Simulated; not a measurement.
# CaCd2P2: a line through an energy map

The task here is to estimate one member of a computed series from the others.

Computed with an electronic-structure code (DFT LDA, scalar-relativistic, plane waves, PAW, unless a step's input says otherwise).

17 further runs of the same task are left out: 17 set aside as unsound or not needed.

### Starting point

The structure is trigonal, space group P-3m1 (No. 164). The conventional cell has a = 4.199 Å, b = 4.199 Å, c = 6.835 Å, α = 90.00°, β = 90.00°, γ = 120.00°. Ca (site symmetry -3m) is surrounded by 6 P at 2.92 Å. Around Cd (site symmetry 3m) lie 4 P at 2.57 to 2.74 Å. P (site symmetry 3m) is surrounded by 4 Cd at 2.57 to 2.74 Å and 3 Ca at 2.92 Å.

Structure file:

```
Ca Cd P
1.0
     4.19901    0.00000    0.00000
    -2.09951    3.63645    0.00000
     0.00000    0.00000    6.83470
Ca Cd P
1 2 2
Cartesian
  0.0000 0.0000 0.0000
  0.0000 2.4243 4.3637
  2.0995 1.2122 2.4710
  0.0000 2.4243 1.6239
  2.0995 1.2122 5.2108
```

This cell was relaxed beforehand with the same method: volume 20.87 Å³/atom, gap on the mesh 0.91 eV.

### What is varied

Atoms count from 1 in the order of the input.

The energy is mapped over a free internal coordinate and the cell.

First coordinate, shift of P4 along [0 0 1], its symmetry partners moved as symmetry demands (measured in the relaxed cell): 7 values from −0.400 Å. Second coordinate, volume per atom at fixed shape: 7 values from 19.20 to 22.54 Å³.

Nothing else is relaxed (all other coordinates fixed). Energies count from the relaxed crystal. Points are written as (first, second).

The first run:

Contents of input.yaml:

```yaml
crystal:
  lattice:
    - [4.0839131371, 0.0, 0.0]
    - [-2.0419565685, 3.5367725236, 0.0]
    - [0.0, 0.0, 6.6473520063]
  atoms:
    - { symbol: Ca, position: [0.0, 0.0, 0.0] }
    - { symbol: Cd, position: [0.3333333333, 0.6666666667, 0.6384687327] }
    - { symbol: Cd, position: [0.6666666667, 0.3333333333, 0.3615312673] }
    - { symbol: P, position: [0.3333333333, 0.6666666667, 0.2376002593] }
    - { symbol: P, position: [0.6666666667, 0.3333333333, 0.7623997407] }
basis:
  ecutwfc: 420
kpoints:
  mp_grid: { grid: [9, 9, 4] }
hamiltonian:
  xc: lda
scf:
  occupations: { method: gaussian, width: 0.05 }
output:
  forces: true
  stress: true
  eigenvalues: true
```

The run is started by

```bash
$ dft run input.yaml --threads 1 --pin off --max-ram 2048MiB --backend cpu --events-out ev --progress --plain --runs-dir out
```

Among the steps run: Point (0.000 Å, 19.20 Å³); Point (0.000 Å, 19.76 Å³); The run at (0.000 Å, 21.43 Å³); The run at (0.000 Å, 21.99 Å³); The run at (0.000 Å, 22.54 Å³).

One of the session's tables, all rows but one given; the rest of the session is left out.

| volume per atom at fixed shape (Å³) | energy (meV/atom) | slope (meV/atom per Å³) | pressure (GPa) | band gap on the k-mesh (eV) | largest force on an atom (eV/Å) |
| --- | --- | --- | --- | --- | --- |
| 19.20 | 37 | −47 | 7.6 | 1.08 | 0.35 |
| 19.76 | ? | ? | ? | ? | ? |
| 20.32 | 3.7 | −14 | 2.2 | 1.00 | 0.10 |
| 20.87 | 0 | 0 | 0.0 | 0.91 | 0.00 |
| 21.43 | 3.3 | 12 | −1.9 | 0.82 | 0.09 |
| 21.99 | 13 | 22 | −3.5 | 0.74 | 0.17 |
| 22.54 | 27 | 31 | −4.9 | 0.66 | 0.24 |

Q: Estimate the row for volume per atom at fixed shape (Å³) = 19.76 from the others.

Worked estimate for «energy (meV/atom)». A straight line through the neighbours (19.20, 37) and (20.32, 3.7) gives 37 + (3.7 − 37) × (19.76 − 19.20) / (20.32 − 19.20) = 20; a parabola fitted to 3 rows on both sides gives 16.

The run gave: energy (meV/atom): 15; slope (meV/atom per Å³): −29; pressure (GPa): 4.7; band gap on the k-mesh (eV): 1.09; largest force on an atom (eV/Å): 0.22. In «energy (meV/atom)» the line misses by +5 and the parabola by +1.

Energies count from the relaxed crystal. Rows without a step come from runs not printed here or follow by symmetry. Slopes come from the forces (and the stress, where the cell changes), not from differences of energies.

Along the line the energy is lowest at 20.87 Å³, 0 meV/atom from the zero. V·d²E/dV² there is about 75 GPa, a bulk modulus under this line's constraint. The highest point computed, at 19.20 Å³, lies 37 meV/atom above the lowest. With the other coordinates free, the energies away from the reference would be the same or lower.

Time and hardware: 7 timed runs behind this (inputs of 5 atoms) took 4.7 s to 4.7 min of wall time each (median 6 s), on one thread of Intel Xeon Platinum 8375C (Ice Lake). For example: LDA single point (5 runs), 4.7 to 7.4 s each; LDA cell relaxation, 39 s. The times give a sense of scale, and aren't a controlled comparison. The hosts were shared, and the program was a development build.
